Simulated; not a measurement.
# Rb, bcc: geometry optimisation

Level of theory: DFT, LDA (PW92), plane waves (420 eV) with PAW, scalar-relativistic. (PAW data from PBE, frozen cores regenerated.)

k-point mesh 8×8×8, Fermi-Dirac smearing 0.1 eV, no spin polarisation. Cell and atoms relax.

Starting structure:

```yaml
crystal:
  lattice:
    - [-2.79250, 2.79250, 2.79250]
    - [2.79250, -2.79250, 2.79250]
    - [2.79250, 2.79250, -2.79250]
  atoms:
    - { symbol: Rb, position: [0.00000, 0.00000, 0.00000] }
```

Problem. What cell does the relaxation end in?

Solution. Im-3m with a = 5.372 Å; 77.51 Å³ per atom against 87.10 at the start (-11.0 %).

Problem. How much energy does the relaxation gain?

Solution. 10.1 meV per atom.

Path of the relaxation (the plane waves are chosen anew near the end, which can shift the energy a little):

```tsv
step	E − E(final) (meV/atom)	V (Å³/atom)	P (GPa)	max force (eV/Å)
0	10.10	87.104	-0.32	0.000
1	8.39	86.220	-0.30	0.000
2	0.25	76.388	0.07	0.000
3	-0.04	77.510	0.02	0.000
4	0.00	77.510	0.02	0.000
```

Cost: a run of the calculation behind this took 1.4 s on 4 threads (processor not recorded). The program was a development build.
